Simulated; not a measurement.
Calculated 69Ga nuclear quadrupole resonance for La3Ga5SiO14

Cell: a computed structure from the Materials Project (it need not be an observed phase), atoms as given.

Space group P3 (No. 143); a = 8.2629, c = 5.1487 Å, γ = 120.00°.

```csv
site,Wyckoff,site symmetry,x,y,z
La,3d,1,0.6579,0.7447,0.0046
Ga4,3d,1,0.6689,0.0972,0.4950
Ga7,1c,3..,0.6667,0.3333,0.9983
Ga8,1b,3..,0.3333,0.6667,0.4737
Si,1a,3..,0.0000,0.0000,0.5427
O10,1a,3..,0.0000,0.0000,0.2262
O11,1b,3..,0.3333,0.6667,0.8267
O12,3d,1,0.3529,0.4781,0.3035
O15,3d,1,0.1921,0.1721,0.6767
O18,3d,1,0.5808,0.4720,0.7628
O21,3d,1,0.4444,0.1874,0.2348
```

One atom of each set is listed.

All values are calculated (DFT, r2SCAN, plane waves and PAW, scalar-relativistic, 500 eV cutoff, Γ-centred 3×3×5 k-points, Fermi–Dirac smearing 0.02 eV), not measured.

69Ga: I = 3/2, Q = 171.0 mb (year-2017 value). Static lattice, zero field.

Question: At which frequencies do the 69Ga NQR lines lie?

Answer: For I = 3/2 there is one line, ν = (|C_Q|/2)(1 + η²/3)^½.

| site | atoms | V_zz (10²¹ V/m²) | C_Q (MHz) | η | line frequencies (MHz) |
| --- | --- | --- | --- | --- | --- |
| Ga4 | 3 | -10.25 | -42.4 | 0.60 | 22.4 |
| Ga7 | 1 | -2.00 | -8.28 | 0.00 | 4.14 |
| Ga8 | 1 | -5.56 | -23.0 | 0.00 | 11.5 |

Question: And for ⁷¹Ga (I = 3/2, Q = 107.0 mb) on Ga4?

Answer: C_Q scales with Q to -26.5 MHz, with lines at 14.0 MHz.

An axis of threefold or higher order runs through Ga7 and Ga8, so V_zz lies along it and η is zero.

At this cell the principal stresses reach 5 GPa in size with r2SCAN, which can matter for small gradients. The largest force is 0.6 eV/Å, so the atoms aren't at the calculated equilibrium and relaxing them would move these values.

Cost: the run behind this (23 atoms in its input) took 3.5 min of wall time on one thread of Arm Neoverse V1, with a peak memory of 1.3 GiB. Launch command: `dft run input.yaml --threads 1 --pin off --max-ram 2560MiB --backend cpu --events-out ev --progress --plain --runs-dir out`. The host was shared, and the program was a development build.
